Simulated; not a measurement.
Relaxed bulk MoPt2, space group Immm (No. 71):

Space group Immm (No. 71). a = 2.745 Å, b = 3.933 Å, c = 8.263 Å, α = 90.00°, β = 90.00°, γ = 90.00°
```csv
atom,site,symmetry,x,y,z
Mo,2a,mmm,0.0000,0.0000,0.0000
Pt,4i,mm2,0.5000,0.5000,0.8366
```

Miller indices refer to the conventional cell of Immm (No. 71), a = 2.745 Å, b = 3.933 Å, c = 8.263 Å, α = 90.00°, β = 90.00°, γ = 90.00°.

The (001) slab of 7 planes, 8.3 Å thick with 15 Å of vacuum as cut; outer planes Mo (top) and Mo (bottom).

All numbers below come from DFT PBEsol, scalar-relativistic, plane waves, PAW. Plane waves to 420 eV, a k mesh through Γ of 13×9×1 on the computed 7-atom cell and Gaussian smearing (0.10 eV); no spin polarisation. The cell repeats along c with a dipole correction in the vacuum.

The slab isn't stoichiometric (Mo3Pt4), so its surface energy depends on the chemical potentials; it is given with the excess atoms taken from the elements' standard states.

With the atoms at the bulk's places:

```json
{
 "Surface energy in the limit rich in the excess atoms' elements": "3.97 J/m²",
 "Work function": "4.36 eV"
}
```

(1) What changes when all atoms relax?

Slabs this thin can still miss converged surface energies by a few hundredths of a J/m² and work functions by about a tenth of an eV. Other terminations of this plane can be more stable.

Spin-orbit coupling is left out, which matters for the bands of heavy elements.

Results:

(1) The energy falls by 0.374 J/m² a face, and the largest move is 0.15 Å.

```json
{"Surface energy in the limit rich in the excess atoms' elements": "3.60 J/m²", "Work function": "4.07 eV"}
```

```csv
plane (bottom to top),atoms,"spacing to next, bulk (Å)",relaxed (Å),change (%)
1,Mo,1.350,1.100,-18.5
2,Pt,1.432,1.534,+7.1
3,Pt,1.350,1.348,-0.2
4,Mo,1.350,1.348,-0.2
5,Pt,1.432,1.534,+7.1
6,Pt,1.350,1.100,-18.5
7,Mo,,,
```

The top two spacings change in opposite senses (-18.5 and +7.1 %).

Relaxation is concentrated in the Mo-Pt spacing at each face, which shrinks by 18.5 %: the outer Mo sinks by 0.15 Å and the Pt beneath rises to meet it. Having lost its neighbours on the vacuum side, Mo, with its roughly half-filled d shell, strengthens its remaining bonds to Pt. The Pt is then bound less tightly to the plane below, so the second spacing opens, while the third stays almost at its bulk value.

The work function is well below that typical of clean platinum, as expected when the more electropositive metal is outermost. Its fall from 4.36 to 4.07 eV isn't explained by moving fixed positive charges inward, which would raise it; this suggests that electrons redistribute as the Mo-Pt bonds shorten, probably with less charge spilling into the vacuum.

Since the excess atoms are Mo, 3.60 J/m² is the Mo-rich value and the most favourable one for this termination; Mo-poorer conditions would raise it.

Wall time of the runs, where recorded: PBEsol single point (2 runs, 3 to 7 atoms), 9.6 to 41 s each; PBEsol cell relaxation (3 atoms), 2.1 min; PBEsol relaxation (7 atoms), 3.2 min. They ran on 2 threads of Arm Neoverse V2. Launch command: `dft run input.yaml --threads 2 --pin off --max-ram 5632MiB --backend cpu --events-out ev --progress --plain --runs-dir out`. The times give a sense of scale, and aren't a controlled comparison. The hosts were shared, so the times are rough. The program was a development build.
